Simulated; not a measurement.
# SnPt: further runs on the relaxed cell

An exercise on one series of results from a longer session: the logs are not shown, and one member is left open.

Method: DFT PBEsol, scalar-relativistic, plane waves, PAW.

1 further run of the same task is left out (set aside as unsound or not needed).

## The system as given

It takes space group P6_3/mmc (No. 194, hexagonal). The conventional cell has a = 4.124 Å, b = 4.124 Å, c = 5.439 Å, α = 90.00°, β = 90.00°, γ = 120.00°. Around Sn (site symmetry -6m2) lie 6 Pt at 2.74 Å. Pt (site symmetry -3m) is surrounded by 2 Pt at 2.72 Å and 6 Sn at 2.74 Å.

Coordinates:

```cif
data_structure
_symmetry_space_group_name_H-M 'P6_3/mmc'
_symmetry_Int_Tables_number 194
_cell_length_a 4.1241
_cell_length_b 4.1241
_cell_length_c 5.4392
_cell_angle_alpha 90.000
_cell_angle_beta 90.000
_cell_angle_gamma 120.000
_cell_volume 80.12
loop_
_atom_site_label
_atom_site_type_symbol
_atom_site_symmetry_multiplicity
_atom_site_Wyckoff_symbol
_atom_site_fract_x
_atom_site_fract_y
_atom_site_fract_z
_atom_site_occupancy
Sn1 Sn 2 c 0.33333 0.66667 0.25000 1
Pt1 Pt 2 a 0.00000 0.00000 0.00000 1
```

This cell was relaxed beforehand with the same method: volume 20.03 Å³/atom, gap on the mesh none (metal).

The first run:

Contents of input.yaml:

```yaml
crystal:
  lattice:
    - [4.1240993099, 0.0, 0.0]
    - [-2.062049655, 3.5715747701, 0.0]
    - [0.0, 0.0, 5.439208048]
  atoms:
    - { symbol: Sn, position: [0.3333333333, 0.6666666667, 0.25] }
    - { symbol: Sn, position: [0.6666666667, 0.3333333333, 0.75] }
    - { symbol: Pt, position: [0.0, 0.0, 0.0] }
    - { symbol: Pt, position: [0.0, 0.0, 0.5] }
basis:
  ecutwfc: 420
kpoints:
  mp_grid: { grid: [12, 12, 8] }
  band_path:
    path:
      - [[0.0, 0.0, 0.0], [0.5, 0.0, 0.0], [0.33333333, 0.33333333, 0.0], [0.0, 0.0, 0.0], [0.0, 0.0, 0.5], [0.5, 0.0, 0.5], [0.33333333, 0.33333333, 0.5], [0.0, 0.0, 0.5]]
      - [[0.5, 0.0, 0.5], [0.5, 0.0, 0.0]]
      - [[0.33333333, 0.33333333, 0.5], [0.33333333, 0.33333333, 0.0]]
    npoints: 14
hamiltonian:
  xc: pbesol
scf:
  occupations: { method: gaussian, width: 0.1 }
  n_extra_bands: 10
output:
  forces: true
  stress: true
  eigenvalues: true
  populations: true
  dos: { projected: true, de: 0.02, nscf_kmesh: { grid: [18, 18, 12] } }
  bader: true
```

Command:

```bash
dft run input.yaml --threads 1 --pin off --max-ram 2560MiB --backend cpu --events-out ev --progress --plain --runs-dir out
```

Steps of the session up to this table: Static run: bands, density of states and charges; Volume × 0.97; Point at V/V0 = 1.03; Volume × 0.94; Volume × 1.06.

One of the session's tables, all rows but one given; the rest of the session is left out.

It belongs to the step «Fit of the equation of state». 

```
volume (Å³/atom)  energy above the lowest point (meV/atom)  pressure (GPa)
          18.827                                      37.3           10.62
          19.428                                         ?               ?
          20.029                                       0.0           -0.01
          20.630                                       7.8           -3.99
          21.231                                      29.2           -7.27
```

Q: Estimate the row for volume (Å³/atom) = 19.428 from the others.

Worked estimate for «energy above the lowest point (meV/atom)». A straight line through the neighbours (18.827, 37.3) and (20.029, 0.0) gives 37.3 + (0.0 − 37.3) × (19.428 − 18.827) / (20.029 − 18.827) = 18.6; a parabola fitted to 3 rows on both sides gives 9.8.

As computed: energy above the lowest point (meV/atom): 8.7; pressure (GPa): 4.81. In «energy above the lowest point (meV/atom)» the line misses by +9.9 and the parabola by +1.1.

Wall-clock times with 4 atoms in the input, where recorded: PBEsol fixed-volume relaxation (4 runs), 55 to 72 s each; PBEsol single point, 80 s; PBEsol cell relaxation, 83 s. They ran on one thread of Arm Neoverse V2. This isn't a like-for-like benchmark. The hosts were shared with other jobs. The program was a development build.
